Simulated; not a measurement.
Before relaxation, 1 HBr a cell, upright, over a top Sr site (SrO, Fm-3m (No. 225), (1 0 0) face):

```xyz
26
Lattice="7.2816 0.0000 0.0000 0.0000 7.2816 0.0000 0.0000 0.0000 24.6779" Properties=species:S:1:pos:R:3 pbc="T T T"
Sr    1.8204    1.8204    8.0000
Sr    1.8204    5.4612    8.0000
Sr    5.4612    1.8204    8.0000
Sr    5.4612    5.4612    8.0000
O     3.6408    3.6408    8.0000
O     3.6408    0.0000    8.0000
O     0.0000    3.6408    8.0000
O     0.0000    0.0000    8.0000
Sr    3.6408    3.6408   10.5348
Sr    3.6408    0.0000   10.5348
Sr    0.0000    3.6408   10.5348
Sr    0.0000    0.0000   10.5348
O     5.4612    5.4612   10.5470
O     5.4612    1.8204   10.5470
O     1.8204    5.4612   10.5470
O     1.8204    1.8204   10.5470
Sr    5.4612    5.4612   13.0931
Sr    5.4612    1.8204   13.0931
Sr    1.8204    5.4612   13.0931
Sr    1.8204    1.8204   13.0931
O     0.0000    0.0000   13.0432
O     0.0000    3.6408   13.0432
O     3.6408    0.0000   13.0432
O     3.6408    3.6408   13.0432
Br    1.8204    1.8204   17.3531
H     1.8204    1.8204   18.8821
```

All numbers below come from DFT PBE+D3(BJ), scalar-relativistic, plane waves, PAW. Settings: cutoff 420 eV, Γ-centred mesh 2×2×1 on the computed 26-atom cell, Gaussian smearing of 0.05 eV; no spin polarisation. The cell repeats along c with a dipole correction in the vacuum.

Atoms 1, 2, 3, 4, 5, 6, 7, 8 (counted from 1) are held. The cell is fixed. Force threshold 0.04 eV/Å.

```tsv
step	E − E_final (eV)	largest force (eV/Å)
1	0.108	1.809
2	0.011	0.208
3	0.012	0.229
4	0.005	0.029
5	0.002	0.042
6	0.000	0.021
```

**Question.** What is the final structure?

**Answer.**
```yaml
crystal:
  lattice:
    - [7.28164, 0.00000, 0.00000]
    - [0.00000, 7.28164, 0.00000]
    - [0.00000, 0.00000, 24.67789]
  atoms:
    - { symbol: Sr, position: [0.25000, 0.25000, 0.32418] }
    - { symbol: Sr, position: [0.25000, 0.75000, 0.32418] }
    - { symbol: Sr, position: [0.75000, 0.25000, 0.32418] }
    - { symbol: Sr, position: [0.75000, 0.75000, 0.32418] }
    - { symbol: O, position: [0.50000, 0.50000, 0.32418] }
    - { symbol: O, position: [0.50000, 0.00000, 0.32418] }
    - { symbol: O, position: [0.00000, 0.50000, 0.32418] }
    - { symbol: O, position: [0.00000, 0.00000, 0.32418] }
    - { symbol: Sr, position: [0.50021, 0.50021, 0.42696] }
    - { symbol: Sr, position: [0.50021, 0.99979, 0.42696] }
    - { symbol: Sr, position: [0.99979, 0.50021, 0.42696] }
    - { symbol: Sr, position: [0.99979, 0.99979, 0.42696] }
    - { symbol: O, position: [0.75000, 0.75000, 0.42740] }
    - { symbol: O, position: [0.75000, 0.25000, 0.42741] }
    - { symbol: O, position: [0.25000, 0.75000, 0.42741] }
    - { symbol: O, position: [0.25000, 0.25000, 0.42733] }
    - { symbol: Sr, position: [0.75000, 0.75000, 0.53078] }
    - { symbol: Sr, position: [0.75000, 0.25000, 0.53099] }
    - { symbol: Sr, position: [0.25000, 0.75000, 0.53099] }
    - { symbol: Sr, position: [0.25000, 0.25000, 0.52986] }
    - { symbol: O, position: [0.00005, 0.00005, 0.52857] }
    - { symbol: O, position: [0.00005, 0.49995, 0.52857] }
    - { symbol: O, position: [0.49995, 0.00005, 0.52857] }
    - { symbol: O, position: [0.49995, 0.49995, 0.52857] }
    - { symbol: Br, position: [0.25000, 0.25000, 0.68558] }
    - { symbol: H, position: [0.25000, 0.25000, 0.74361] }
```

The end is the local minimum or symmetric point that this start leads to. The slab is only 5.1 Å thick, so the energy isn't converged with thickness.

Cost: 1 run of about 4 core-minutes, on Arm Neoverse V2 (shared hosts).